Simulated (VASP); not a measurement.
WO3 in VASP: convergence with ENCUT

Input of the first run (ENCUT 200 eV); the others differ in this setting and in those tied to it:

The input INCAR:

```
ALGO = Normal ; EDIFF = 1E-7
ENCUT = 200 ; GGA = PE
ISIF = 2 ; ISMEAR = 0
LASPH = T ; LCHARG = F
LREAL = F ; LWAVE = F
NBANDS = 24 ; NELM = 60
PREC = Accurate ; SIGMA = 0.02
```

The input KPOINTS:

```
k-points
0
Gamma
  5 5 5
```

Contents of POSCAR:

```
WO3
1.0
    3.8062047500      0.0000000000      0.0000000000
    0.0000000000      3.8062047500      0.0000000000
    0.0000000000      0.0000000000      3.8062047500
W O
1 3
Direct
   -0.0023520000     -0.0013480000     -0.0001250000
    0.5013070000      0.0027620000      0.0053550000
   -0.0006440000      0.5085170000     -0.0001000000
   -0.0005970000     -0.0007900000      0.4976140000
```

Potentials or basis: VASP PAW PBE potentials, release 64 (W_sv, O).

Run with:

```sh
$ cat potpaw_PBE.64/W_sv/POTCAR potpaw_PBE.64/O/POTCAR > POTCAR
$ mpirun -np 1 vasp_std > vasp.out
```

The cell isn't the ideal one: atoms moved at random, drawn with an rms of 0.02 Å.

The cell comes from a database or a generator and needn't be the stable form of this composition.

Hardware: 1 thread of Intel(R) Xeon(R) Platinum 8488C (Sapphire Rapids), with other jobs on the host.

| ENCUT | energy less the tightest run, at zero smearing (meV/atom) | largest force (eV/Å) | gap on the mesh (eV) | SCF cycles | CPU time (s) | peak memory (GiB) |
| --- | --- | --- | --- | --- | --- | --- |
| 200 eV | -108.92 | 0.460 | 0.584 | 15 | 17 | 0.13 |
| 250 eV | -253.11 | 0.499 | 0.822 | 16 | 18 | 0.14 |
| 300 eV | -103.51 | 0.385 | 0.791 | 17 | 29 | 0.15 |
| 350 eV | -23.61 | 0.394 | 0.770 | 17 | 29 | 0.16 |
| 400 eV | -8.12 | 0.407 | 0.763 | 15 | 54 | 0.18 |
| 450 eV | 2.57 | 0.404 | 0.755 | 15 | 84 | 0.19 |
| 500 eV | 5.97 | 0.403 | 0.754 | 15 | 56 | 0.19 |
| 600 eV | 3.90 | 0.403 | 0.755 | 15 | 73 | 0.22 |
| 800 eV | 0.00 | 0.402 | 0.757 | 15 | 83 | 0.29 |

Against the tightest run, the largest force stays within 0.005 eV/Å from 400 eV on; the gap on the mesh stays within 0.01 eV from 400 eV on. Not settled before the last step: the energy (to 1 meV/atom). The tightest run that finished is the yardstick and may itself not be fully converged.

Caveat, for the tightest run too: spin-orbit coupling is left out, which moves the levels of the heavy elements; an odd mesh through Γ misses points on the zone boundary, where band edges often lie.
